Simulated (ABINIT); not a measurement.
Crystal: PtSeS.

```
Pt Se S
1.0
     3.68248    0.00000    0.00000
    -1.84124    3.18912    0.00000
     0.00000    0.00000    5.42638
Pt Se S
1 1 1
Direct
  0.33333 0.66667 0.00807
  0.00000 0.00000 0.76167
  0.66667 0.33333 0.23026
```

The cell comes from a database or a generator and needn't be the stable form of this composition.

Base run:

```yaml
Program: ABINIT 10.8.3 (patched build)
Functional: PBE
Potentials_or_basis: JTH PAW PBE v2.0
Cutoff: 544 eV
k_mesh: 8 × 8 × 5
Occupations: fermi-dirac, width 0.05 eV
Spin: no spin polarisation
```

Its results: band gap on the k mesh 0.50 eV, indirect (least direct gap 0.82 eV); pressure -0.2 GPa; largest force 0.121 eV/Å.

**Question.** The run is repeated on the same cell with these changes: functional from PBE to LDA; potentials or basis from JTH PAW PBE v2.0 to JTH PAW LDA v2.0. What comes out?

**Answer.** Band gap on the k mesh 0.44 eV, indirect (least direct gap 0.73 eV); pressure -7.2 GPa; largest force 0.592 eV/Å.

Caveats: spin-orbit coupling is left out, which moves the levels of the heavy elements; an odd mesh through Γ misses points on the zone boundary, where band edges often lie (some runs); this functional lacks dispersion, which binds the layers, so the pressure and a relaxed spacing across them are unreliable (some runs); the mesh misses the band edges, which the band path finds closer together (some runs).

Wall-clock times with 3 atoms in the input: PBE single point, 76 s; LDA band structure, 2.1 min. They ran on one thread of AMD EPYC 7R43 (Zen 3). Launch command: `abinit run.abi > log 2>&1`. This isn't a like-for-like benchmark. The hosts were shared with other jobs.
